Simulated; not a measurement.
The geometry is COD entry 2310206, unchecked; take it as a test cell.

VIr: DFT, PBE, all-electron LAPW, scalar-relativistic.

```yaml
crystal:
  lattice:
    - [2.8955, -3.378, 0.0]
    - [2.8955, 3.378, 0.0]
    - [0.0, 0.0, 2.796]
  atoms:
    - { symbol: V, position: [0.28, 0.28, 0.0], spin: 1.5 }
    - { symbol: V, position: [0.72, 0.72, 0.0], spin: 1.5 }
    - { symbol: Ir, position: [0.78, 0.22, 0.5] }
    - { symbol: Ir, position: [0.22, 0.78, 0.5] }
magnetization:
  spin_polarized: true
kpoints:
  mp_grid: { grid: [8, 8, 13] }
  band_path:
    path:
      - [0.0, 0.0, 0.0]
      - [-0.5, 0.5, 0.0]
      - [-0.4336825317, 0.5663174683, 0.0]
      - [0.4336825317, 0.4336825317, 0.0]
      - [0.0, 0.0, 0.0]
      - [0.0, 0.0, 0.5]
      - [0.4336825317, 0.4336825317, 0.5]
      - [-0.4336825317, 0.5663174683, 0.5]
      - [-0.5, 0.5, 0.5]
    npoints: 8
scf:
  occupations: { method: fermi_dirac, width: 0.05 }
hamiltonian:
  xc: pbe
  pseudopotentials: { kind: all_electron, lapw: { basis_error: 0.0005 } }
output:
  forces: true
  stress: true
  eigenvalues: true
  populations: true
  dos: { projected: true, de: 0.2, e_range: [-14, 8] }
```

Output:

```
V: projections on atomic orbitals take those of the free atom 1s2 2s2 2p6 3s2 3p6 3d3 4s2, of charge +0.00 (hamiltonian.pseudopotentials.projection_atoms)
Ir: projections on atomic orbitals take those of the free atom 1s2 2s2 2p6 3s2 3p6 3d10 4s2 4p6 4d10 4f14 5s2 5p6 5d7 6s2, of charge +0.00 (hamiltonian.pseudopotentials.projection_atoms)
LAPW: plane waves up to 8.983 Å⁻¹, error target 5.0e-4 eV per atom; small_component_spin mean_spin; V in spheres of 1.254 Å, 13 of its electrons in bands, Dirac shells []; Ir in spheres of 1.352 Å, 41 of its electrons in bands, Dirac shells []
Engine: dft
Pseudopotentials: kind: all_electron
Pseudopotential: V, LAPW, valence charge 13, Koelling and Harmon's equation, gaussian nucleus
Pseudopotential: Ir, LAPW, valence charge 41, Koelling and Harmon's equation, gaussian nucleus
Functional definition: PBE
  parameter kappa = 0.804
  parameter beta = 0.06672455060314922
  exchange = pbe_x(kappa = kappa, mu = beta*pi^2/3)
  correlation = pbe_c(beta = beta)
Crystal: 4 atoms, lattice volume = 54.695 Å³
Basis set: ecut = 307.45856554572174 eV, 683 PW (Γ), exchange–correlation at level 2
Bands: 67, of which v1, the nominal top of the filled ones, is band 54 counted from 1 (53 counted from 0)
Symmetry: 8 space group operations
Space group: Cmmm (ITA 65), of the structure as read, at distance tolerance 3.8e-5 Å
Magnetic group: BNS 65.481 (UNI 579), of the structure as read, at distance tolerance 3.8e-5 Å
k-points: 147 of 832
Non-local potential: V, projectors of the file, none
Non-local potential: Ir, projectors of the file, none
Initial density: superposition of atomic densities (chi_scale 0.1, normalization cell)
Starting moments: Σ|m| = 3 μB on 2 of 4 sites
Initial wavefunctions: plane waves of lowest kinetic energy (no species holds an atomic orbital)
Functional: x = pbe(κ = 0.804, μ = 0.2195149727645171), c = pbe(β = 0.06672455060314922)
iter 1 solved again at ethr=6.23e-4 eV; its pass at ethr=1.00e-1 eV (dr2=6.73e-1 eV) is discarded
SCF iter   1: F=—  HF=-1021718.904808 eV  |F-HF|=—  |Δ(HF+E_count)|=         —  Δρ=3.73e-2 (↑3.73e-2 ↓3.68e-2)  dr2=6.74e-1  dr2_m=5.49e-1  M=0.577 μB ∫|m|=0.823 μB  β_m=0.30  ethr=6.23e-4  ⟨swp⟩=2.3  Hψ=126956  notcnv=0
Mixer restart at iter 1: flushing history
preconditioner: auto → Kerker (q_TF=auto, 3.056 Å⁻¹)  [metal: Δε(μ)=0.001 eV  Ē_g=7.692 eV  σ=0.050 eV  W_gap=0.01  n_scr=30 (ndim 8)  ℏωp=26.6 eV  f_vac=0.000  D(μ)=2.95/eV (n_scr^D=34)]
spin=Collinear: Kerker preconditioning applied to the charge; magnetization (m = ρ↑ − ρ↓) channel mixes plain (no charge-response kernel on spin).
SCF iter   2: F=—  HF=-1021718.152364 eV  |F-HF|=—  |Δ(HF+E_count)|=   7.52e-1  Δρ=2.74e-2 (↑2.74e-2 ↓2.25e-2)  dr2=1.89e-1  dr2_m=2.70e-1  M=0.593 μB ∫|m|=0.804 μB  β_m=0.54  ethr=6.23e-4  ⟨swp⟩=2.0  Hψ=61129  notcnv=0
SCF iter   3: F=—  HF=-1021718.348719 eV  |F-HF|=—  |Δ(HF+E_count)|=   1.96e-1  Δρ=1.42e-2 (↑8.53e-3 ↓1.42e-2)  dr2=3.66e-1  dr2_m=2.40e-2  M=0.495 μB ∫|m|=0.626 μB  β_m=0.48  ethr=1.75e-4  ⟨swp⟩=2.5  Hψ=61446  notcnv=0
SCF iter   4: F=—  HF=-1021718.133202 eV  |F-HF|=—  |Δ(HF+E_count)|=   2.16e-1  Δρ=5.10e-3 (↑5.10e-3 ↓2.37e-3)  dr2=3.65e-2  dr2_m=1.89e-3  M=0.494 μB ∫|m|=0.576 μB  β_m=0.45  ethr=1.75e-4  ⟨swp⟩=2.0  Hψ=58194  notcnv=0
SCF iter   5: F=—  HF=-1021718.133398 eV  |F-HF|=—  |Δ(HF+E_count)|=         —  Δρ=2.06e-3 (↑2.06e-3 ↓1.50e-3)  dr2=8.66e-3  dr2_m=2.42e-4  M=0.478 μB ∫|m|=0.543 μB  β_m=0.63  ethr=3.38e-5  ⟨swp⟩=2.0  Hψ=57572  notcnv=0
the basis was enlarged: its passes take 3.9 MiB over the memory plan, 2 of 2 planned eigensolver slots
SCF iter   6: F=—  HF=-1021718.133181 eV  |F-HF|=—  |Δ(HF+E_count)|=   2.17e-4  Δρ=7.88e-4 (↑7.88e-4 ↓7.67e-4)  dr2=1.85e-3  dr2_m=3.33e-5  M=0.473 μB ∫|m|=0.520 μB  β_m=0.72  ethr=8.02e-6  ⟨swp⟩=2.0  Hψ=57561  notcnv=0
iter 7 solved again at ethr=7.67e-8 eV; its pass at ethr=1.72e-6 eV (dr2=8.28e-5 eV) is discarded
SCF iter   7: F=—  HF=-1021718.132834 eV  |F-HF|=—  |Δ(HF+E_count)|=   3.47e-4  Δρ=1.91e-4 (↑1.91e-4 ↓1.83e-4)  dr2=8.27e-5  dr2_m=3.35e-6  M=0.472 μB ∫|m|=0.511 μB  β_m=0.86  ethr=7.67e-8  ⟨swp⟩=2.0  Hψ=97478  notcnv=0
SCF iter   8: F=—  HF=-1021718.132840 eV  |F-HF|=—  |Δ(HF+E_count)|=   5.77e-6  Δρ=1.01e-4 (↑7.01e-5 ↓1.01e-4)  dr2=2.65e-5  dr2_m=2.69e-7  M=0.475 μB ∫|m|=0.515 μB  β_m=0.89  ethr=7.66e-8  ⟨swp⟩=2.3  Hψ=57638  notcnv=0
SCF iter   9: F=—  HF=-1021718.132839 eV  |F-HF|=—  |Δ(HF+E_count)|=   5.32e-7  Δρ=5.66e-5 (↑4.41e-5 ↓5.66e-5)  dr2=1.03e-5  dr2_m=4.05e-8  M=0.475 μB ∫|m|=0.516 μB  β_m=0.87  ethr=2.45e-8  ⟨swp⟩=2.0  Hψ=57563  notcnv=0
SCF iter  10: F=—  HF=-1021718.132837 eV  |F-HF|=—  |Δ(HF+E_count)|=   1.65e-6  Δρ=1.15e-5 (↑1.03e-5 ↓1.15e-5)  dr2=5.38e-7  dr2_m=2.30e-9  M=0.476 μB ∫|m|=0.516 μB  β_m=0.85  ethr=9.52e-9  ⟨swp⟩=2.0  Hψ=57561  notcnv=0
SCF iter  11: F=—  HF=-1021718.132837 eV  |F-HF|=—  |Δ(HF+E_count)|=   5.20e-8  Δρ=2.60e-6 (↑2.50e-6 ↓2.60e-6)  dr2=1.81e-8  dr2_m=1.82e-10  M=0.476 μB ∫|m|=0.516 μB  β_m=0.92  ethr=4.98e-10  ⟨swp⟩=2.0  Hψ=57561  notcnv=0
SCF iter  12: F=-1021718.132837 eV  HF=-1021718.132837 eV  |F-HF|=1.42e-7  |Δ(HF+E_count)|=  8.15e-10  Δρ=4.12e-6 (↑4.12e-6 ↓4.03e-6)  dr2=8.12e-8  dr2_m=4.52e-11  M=0.476 μB ∫|m|=0.516 μB  ethr=1.68e-11  ⟨swp⟩=2.5  Hψ=57781  notcnv=0
SCF 1 converged in 12 iterations: F = -1021718.132837 eV  dr2 = 8.12e-8
NSCF: frozen V_eff on 65 k-points
SCF converged after 12 iterations
Magnetization: 0.4757 μB (54.2378 up, 53.7622 down)
Absolute magnetization: 0.5164 μB (∫|ρ↑−ρ↓|)
Spin contamination: 0.0151 ħ² per cell (⟨S²⟩ above its minimum at these occupations)
Per-site moments (μB) at R_I (Å): [(0.22585547175324372, 1.2542129529301604), (0.22585547175324372, 1.2542129529301604), (-0.005181609440171542, 1.3520771940719571), (-0.005181609440171542, 1.3520771940719571)]
Free energy (F): -1021718.132837 eV
Harris-Foulkes:  -1021718.132837 eV  (|F-HF|=1.42e-7)
Internal energy: -1021718.106851 eV  (E = F + TS)
E sigma→0 (E₀):  -1021718.119844 eV
Entropy (-TS):   -0.025987 eV (-6.497 meV/atom)
Fermi energy:    25.174231 eV
--- Per-component energies (eV) ---
  E_band       = -6354.549083
  E_kinetic    = 1149872.388438
  E_xc         = -21424.201100
  E_electrostatic = -2150166.294188  (all electrons and nuclei)
  E_smearing   = -0.025987  (= −TS)
  E_closure    = 0.000000  (closes the sum)
  E_atoms      = -1021680.853564  (free atoms, spherical and without spin; not in F)
  Σ components = -1021718.132837   (vs F -1021718.132837, Δ=0.00e0)
  Basis errors (estimates in eV, not in F): energy 1.3e-4 per atom: plane waves 1.1e-4 (5.5e-5 summed), levels above the bands 1.2e-95, relativity 2.4e-8, radial functions 2.2e-5, core shells 4.5e-7; eigenvalues (radial functions only) 5.0e-7; not estimated: angular momenta, meshes, grids; target (lapw.basis_error) 5.0e-4; muffin-tin radii V 1.254 Å, Ir 1.352 Å
--- Forces (eV/Å), atoms counted from 1 ---
  atom   1  V      1.14132479     0.00000000     0.00000000
  atom   2  V     -1.14132479     0.00000000     0.00000000
  atom   3  Ir     0.00000000     0.05297170     0.00000000
  atom   4  Ir     0.00000000    -0.05297170     0.00000000
  max |Σ_I F_I| component: 0.00e0 eV/Å
--- Stress (GPa, compression-positive) ---
        2.069624       0.000000       0.000000
        0.000000       6.499637       0.000000
        0.000000       0.000000       3.368446
  P = ⅓ Tr σ = 3.9792 GPa (39.792 kbar)
--- Band table (eV; the first three rows and the last of 294) ---
  k-point 0 ↑: bands = ["-260.0670", "-260.0670", "-260.0473", "-260.0473", "-260.0163", "-260.0163", "-260.0159", "-260.0159", "-260.0044", "-260.0044", "-67.3337", "-67.3228", "-39.4501", "-39.3932", "-31.7265", "-31.7259", "-31.7224", "-31.7204", "-31.7144", "-31.7136", "-31.7061", "-31.7057", "-31.6925", "-31.6923", "-31.6866", "-31.6858", "-31.6644", "-31.6641", "-24.3243", "-24.2347", "-24.1607", "-24.1362", "-24.0766", "-24.0518", "-13.4139", "-13.3387", "-13.3320", "-13.0653", "-13.0314", "-13.0300", "15.8510", "18.7911", "19.0936", "19.2025", "19.2487", "22.0621", "22.1871", "22.5031", "22.9827", "23.2841", "23.8750", "24.6416", "24.7432", "25.1032", "25.2556", "25.3045", "25.8578", "26.6380", "27.5274", "27.5625", "27.5651", "27.7114", "28.3194", "31.2879", "32.0673", "34.3453", "36.4476"]
  k-point 1 ↑: bands = ["-260.0670", "-260.0670", "-260.0473", "-260.0473", "-260.0163", "-260.0163", "-260.0159", "-260.0159", "-260.0044", "-260.0044", "-67.3328", "-67.3219", "-39.4482", "-39.3912", "-31.7268", "-31.7262", "-31.7223", "-31.7204", "-31.7143", "-31.7135", "-31.7061", "-31.7057", "-31.6924", "-31.6922", "-31.6867", "-31.6858", "-31.6644", "-31.6642", "-24.3219", "-24.2324", "-24.1587", "-24.1345", "-24.0944", "-24.0696", "-13.4132", "-13.3379", "-13.3316", "-13.0848", "-13.0482", "-13.0303", "16.0087", "18.9953", "19.2130", "19.2863", "19.3181", "21.8830", "22.0820", "22.5469", "22.8950", "23.3121", "23.7776", "24.5146", "24.7060", "24.9876", "25.1838", "25.2429", "25.8196", "26.5906", "27.2730", "27.4625", "27.7130", "28.0862", "28.5987", "31.5721", "32.2462", "34.4769", "35.7680"]
  k-point 2 ↑: bands = ["-260.0670", "-260.0670", "-260.0473", "-260.0473", "-260.0163", "-260.0163", "-260.0159", "-260.0159", "-260.0044", "-260.0044", "-67.3305", "-67.3196", "-39.4427", "-39.3855", "-31.7275", "-31.7269", "-31.7222", "-31.7202", "-31.7140", "-31.7132", "-31.7060", "-31.7056", "-31.6922", "-31.6920", "-31.6867", "-31.6858", "-31.6644", "-31.6642", "-24.3154", "-24.2261", "-24.1530", "-24.1435", "-24.1298", "-24.1188", "-13.4111", "-13.3359", "-13.3305", "-13.1385", "-13.0983", "-13.0274", "16.4611", "19.4446", "19.5193", "19.5835", "19.6271", "21.4351", "21.7981", "22.6630", "22.6637", "23.3742", "23.5129", "24.1143", "24.2477", "24.9635", "25.1906", "25.4159", "25.7994", "26.4262", "26.7611", "27.2729", "27.5722", "29.2112", "29.4171", "31.6217", "33.2620", "34.2739", "34.6609"]
  k-point 146 ↓: bands = ["-260.0670", "-260.0670", "-260.0478", "-260.0478", "-260.0165", "-260.0165", "-260.0158", "-260.0158", "-260.0053", "-260.0053", "-67.3176", "-67.3130", "-39.1938", "-39.1441", "-31.7313", "-31.7311", "-31.7209", "-31.7186", "-31.7140", "-31.7130", "-31.7051", "-31.7044", "-31.6939", "-31.6934", "-31.6868", "-31.6864", "-31.6652", "-31.6651", "-24.3815", "-24.3681", "-24.2972", "-24.2228", "-24.1163", "-24.0981", "-13.2125", "-13.1695", "-13.1577", "-13.0883", "-13.0746", "-12.7061", "18.8304", "19.0429", "19.0576", "19.3256", "20.3276", "20.5933", "21.5030", "21.6456", "23.7206", "24.7812", "25.0608", "25.1949", "25.9032", "26.1061", "26.2097", "26.5634", "27.0402", "27.0911", "27.5760", "27.7861", "27.9334", "27.9718", "28.0231", "28.3462", "32.5047", "33.6728", "35.5247"]
--- Löwdin populations: 4 sites ---
  site symbol       q [e]    m [muB]
     0      V     22.7791     0.2432
     1      V     22.7791     0.2432
     2     Ir     76.8881    -0.0067
     3     Ir     76.8881    -0.0067
  spilling = 0.003327 (of n_electrons = 200.000000)
```

populations.tsv:

```
# site	symbol	l	j	q_up	q_dn
# orbitals = lowdin
# n_electrons = 200.000000
# spilling = 0.003327
# projection_atom_V: 1s2 2s2 2p6 3s2 3p6 3d3 4s2
# projection_atom_Ir: 1s2 2s2 2p6 3s2 3p6 3d10 4s2 4p6 4d10 4f14 5s2 5p6 5d7 6s2
0	V	0_1S	-	0.999991	0.999991
0	V	0_2S	-	0.999487	0.999487
0	V	0_3S	-	0.986079	0.986065
0	V	0_4S	-	0.438332	0.437908
0	V	1_2P	-	2.999995	2.999995
0	V	1_3P	-	2.998002	2.997781
0	V	2_3D	-	2.089266	1.846764
1	V	0_1S	-	0.999991	0.999991
1	V	0_2S	-	0.999487	0.999487
1	V	0_3S	-	0.986079	0.986065
1	V	0_4S	-	0.438332	0.437908
1	V	1_2P	-	2.999995	2.999995
1	V	1_3P	-	2.998002	2.997781
1	V	2_3D	-	2.089266	1.846764
2	Ir	0_1S	-	1.000000	1.000000
2	Ir	0_2S	-	0.999992	0.999991
2	Ir	0_3S	-	0.999894	0.999893
2	Ir	0_4S	-	0.998950	0.998944
2	Ir	0_5S	-	0.985760	0.985684
2	Ir	0_6S	-	0.504277	0.506029
2	Ir	1_2P	-	3.000000	3.000000
2	Ir	1_3P	-	2.999999	2.999999
2	Ir	1_4P	-	2.999965	2.999965
2	Ir	1_5P	-	2.996556	2.996511
2	Ir	2_3D	-	5.000000	5.000000
2	Ir	2_4D	-	4.999988	4.999988
2	Ir	2_5D	-	3.955365	3.960437
2	Ir	3_4F	-	6.999974	6.999973
3	Ir	0_1S	-	1.000000	1.000000
3	Ir	0_2S	-	0.999992	0.999991
3	Ir	0_3S	-	0.999894	0.999893
3	Ir	0_4S	-	0.998950	0.998944
3	Ir	0_5S	-	0.985760	0.985684
3	Ir	0_6S	-	0.504277	0.506029
3	Ir	1_2P	-	3.000000	3.000000
3	Ir	1_3P	-	2.999999	2.999999
3	Ir	1_4P	-	2.999965	2.999965
3	Ir	1_5P	-	2.996556	2.996511
3	Ir	2_3D	-	5.000000	5.000000
3	Ir	2_4D	-	4.999988	4.999988
3	Ir	2_5D	-	3.955365	3.960437
3	Ir	3_4F	-	6.999974	6.999973
```

The magnetic state is the one reached from the start moments; no search over orders was made, so it needn't be the ground state.

The run behind this (4 atoms in its input) took 18 min of wall time on one thread (processor not recorded). The program was a development build.
